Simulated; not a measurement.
**GaSe (R3m): compression over a wide range**

One table from this session's results is given with a row withheld; the runs are named, their logs left out.

Program: an electronic-structure code. Level of theory: DFT PBE, scalar-relativistic, plane waves, PAW. These are calculated values, not measurements.

The runs add the D3(BJ) dispersion term to the functional named.

**Starting point**

Symmetry: R3m, No. 160, trigonal system. The conventional cell has a = 3.772 Å, b = 3.772 Å, c = 23.813 Å, α = 90.00°, β = 90.00°, γ = 120.00°. Ga (site symmetry 3m) is surrounded by 1 Ga at 2.44 Å and 3 Se at 2.47 Å. Ga (site symmetry 3m) has 1 Ga at 2.44 Å and 3 Se at 2.48 Å as nearest neighbours. Se (site symmetry 3m) is surrounded by 3 Ga at 2.47 Å. Se (site symmetry 3m) has 3 Ga at 2.48 Å as nearest neighbours.

Coordinates:

```cif
data_structure
_symmetry_space_group_name_H-M 'P 1'
_symmetry_Int_Tables_number 1
_cell_length_a 8.2310
_cell_length_b 8.2310
_cell_length_c 8.2310
_cell_angle_alpha 26.492
_cell_angle_beta 26.492
_cell_angle_gamma 26.492
_cell_volume 97.81
loop_
_atom_site_label
_atom_site_type_symbol
_atom_site_fract_x
_atom_site_fract_y
_atom_site_fract_z
_atom_site_occupancy
Ga1 Ga 0.94851 0.94851 0.94851 1
Ga2 Ga 0.05111 0.05111 0.05111 1
Se1 Se 0.23252 0.23252 0.23252 1
Se2 Se 0.43386 0.43386 0.43386 1
```

This cell comes from an earlier session at PBE: 24.452 Å³/atom at 0.01 GPa, on a 12×12×12 mesh.

The first run:

input.yaml

```yaml
crystal:
  lattice:
    - [1.8605191523, 1.0741712334, 7.8304164069]
    - [-1.8605191523, 1.0741712334, 7.8304164069]
    - [0.0, -2.1483424668, 7.8304164069]
  atoms:
    - { symbol: Ga, position: [0.9485119196, 0.9485119196, 0.9485119196] }
    - { symbol: Ga, position: [0.0511106152, 0.0511106152, 0.0511106152] }
    - { symbol: Se, position: [0.2325172063, 0.2325172063, 0.2325172063] }
    - { symbol: Se, position: [0.4338602589, 0.4338602589, 0.4338602589] }
basis:
  ecutwfc: 420
  ecutrho_ratio: 4
kpoints:
  mp_grid: { grid: [12, 12, 12] }
hamiltonian:
  xc: pbe
  dispersion: d3bj
scf:
  occupations: { method: gaussian, width: 0.05 }
output:
  forces: true
  stress: true
  eigenvalues: true
relax:
  f_tol: 0.01
  max_steps: 40
  cell: { stress_tol: 0.1, fix: [volume] }
```

Started as:

```console
$ dft run input.yaml --threads 2 --pin off --max-ram 5120MiB --backend cpu --events-out ev --progress --plain --runs-dir out
```

Steps of the session up to this table: Volume × 0.96; Volume × 1.04; Volume × 0.92; Volume × 0.88; Volume × 0.84; Volume × 0.8.

One of the session's tables, all rows but one given; the rest of the session is left out.

```
volume (Å³/atom)  energy above the lowest (meV/atom)  pressure (GPa)  gap on the mesh (eV)
          19.562                               162.8            14.0                  0.41
          20.540                                91.9             9.5                  0.50
          21.518                                   ?               ?                     ?
          22.496                                17.5             3.3                  0.71
          23.474                                 3.8             1.3                  0.80
          24.452                                 0.0             0.0                  0.81
          25.430                                 2.8            -0.9                  0.89
```

Estimate the missing values for volume (Å³/atom) = 21.518.

Worked estimate for «energy above the lowest (meV/atom)». A straight line through the neighbours (20.540, 91.9) and (22.496, 17.5) gives 91.9 + (17.5 − 91.9) × (21.518 − 20.540) / (22.496 − 20.540) = 54.7; a parabola fitted to 4 rows on both sides gives 45.2.

**Answer.** energy above the lowest (meV/atom): 45.3; pressure (GPa): 5.9; gap on the mesh (eV): 0.60. In «energy above the lowest (meV/atom)» the line misses by +9.4 and the parabola by -0.1.

Caveats from the session: The k mesh is not the same at all volumes. Other structures may be lower in enthalpy at these pressures.

Wall-clock times with 4 atoms in the input, where recorded: PBE+D3(BJ) cell relaxation, 57 s; PBE+D3(BJ) fixed-volume relaxation (6 runs), 1.7 to 3.5 min each. They ran on 2 threads of Arm Neoverse V2. The times give a sense of scale, and aren't a controlled comparison. The hosts were shared, and the program was a development build.
